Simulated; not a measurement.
A plane-wave DFT run (scalar-relativistic PAW potentials unless the input names others): input and command.

```yaml
crystal:
  lattice:
    - [-2.2199268317, 2.2199268317, 5.042779637]
    - [2.2199268317, -2.2199268317, 5.042779637]
    - [2.2199268317, 2.2199268317, -5.042779637]
  atoms:
    - { symbol: Ba, position: [0.6010171059, 0.6010171059, 0.0] }
    - { symbol: Si, position: [0.9943464747, 0.9943464747, 0.0] }
    - { symbol: Si, position: [0.3571510963, 0.8571510963, 0.5] }
    - { symbol: Si, position: [0.8571510963, 0.3571510963, 0.5] }
    - { symbol: Pt, position: [0.2491332368, 0.2491332368, 0.0] }
basis:
  ecutwfc: 420
kpoints:
  mp_grid: { grid: [12, 12, 12] }
hamiltonian:
  xc: pbesol
  hubbard: { sites: [{ species: Si, l: f, u_eff: 30.0 }] }
scf:
  occupations: { method: gaussian, width: 0.1 }
  max_iter: 75
output:
  forces: true
  eigenvalues: true
  stress: true
relax:
  adjacent_minimum: "off"
  f_tol: 0.005
  max_steps: 50
  cell: { stress_tol: 0.05 }
```

```bash
dft run input.yaml --threads 2 --pin off --max-ram 5120MiB --backend cpu --events-out ev --progress --plain --runs-dir out
```

What will the program do with this input?

The program refuses it, because of a U on a shell that isn't there (hamiltonian.hubbard: not typed → {"sites": [{"species": "Si", "l": "f", "u_eff": 30.0}]}). Without that key it is accepted.

Abridged log:
```
Error: inconsistent input (hamiltonian.hubbard.sites[].l, hamiltonian.hubbard.sites[].shell): the file of Si doesn't list 4f, and it can't be added: PBE doesn't bind the shell 4f of the free atom, whose level lies at +1.08 eV. Type an atom or ion with it (hamiltonian.pseudopotentials.projection_atoms), take another file or name another shell
```

Cost: 1 run of about 0.0052 core-minutes, on Arm Neoverse V2 (shared hosts).